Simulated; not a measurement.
## Field gradients at the nuclei in InMo3Se3

The cell is a computed structure from the Materials Project (it need not be an observed phase).

```cif
data_InMo3Se3
_symmetry_space_group_name_H-M 'P6_3/m'
_symmetry_Int_Tables_number 176
_cell_length_a 9.2076
_cell_length_b 9.2076
_cell_length_c 4.5135
_cell_angle_alpha 90.000
_cell_angle_beta 90.000
_cell_angle_gamma 120.000
loop_
_atom_site_label
_atom_site_type_symbol
_atom_site_symmetry_multiplicity
_atom_site_Wyckoff_symbol
_atom_site_fract_x
_atom_site_fract_y
_atom_site_fract_z
In In 2 c 0.3333 0.6667 0.2500
Mo Mo 6 h 0.1572 0.9827 0.2500
Se Se 6 h 0.9657 0.6514 0.2500
```

One atom of each set is listed.

Method: Kohn–Sham DFT, r2SCAN, plane waves and PAW, scalar-relativistic, 500 eV cutoff, Γ-centred 4×4×7 k-points, Fermi–Dirac smearing 0.05 eV.

Conventions: |V_zz| ≥ |V_yy| ≥ |V_xx|, η = (V_xx − V_yy)/V_zz, C_Q = eQV_zz/h.

In-115: I = 9/2, Q = 772.0 mb; ⁹⁵Mo: I = 5/2, Q = -22.00 mb. Nuclear quadrupole moments: year-2017 set (Pyykkö).

(1) Give the quadrupolar parameters of the distinct sites.

Results:

(1) 

```csv
site,atoms,first shell,V_zz (10²¹ V/m²),η,C_Q (MHz)
In,2,9 Se at 3.32–3.63 Å,4.46,0.00,83.3
Mo,6,"4 Se at 2.65–2.73 Å, 2 Mo at 2.66 Å; also 4 Mo at 2.73 Å",-6.65,0.58,3.54
Se,6,4 Mo at 2.65–2.73 Å; also 1 In at 3.32 Å,6.41,0.86,–
```

An axis of threefold or higher order runs through In, so V_zz lies along it and η is zero.

Se has no stable isotope with a ground-state quadrupole moment in the table, so no C_Q is given.

The largest force is 0.4 eV/Å, so the atoms aren't at the calculated equilibrium and relaxing them would move these values. Without spin–orbit coupling (the program notes it for In and Mo) the gradients can shift by some per cent, and by up to a factor of two, as the program warns.

The run took 2.6 min of wall time (2.6 min of CPU time) and 1.7 GiB at its peak, on 1 thread of Arm Neoverse V1 (aarch64; 8 cores open to the job, memory cap 2.5 GiB, no GPU), a shared host with a load of 1.1 a core.
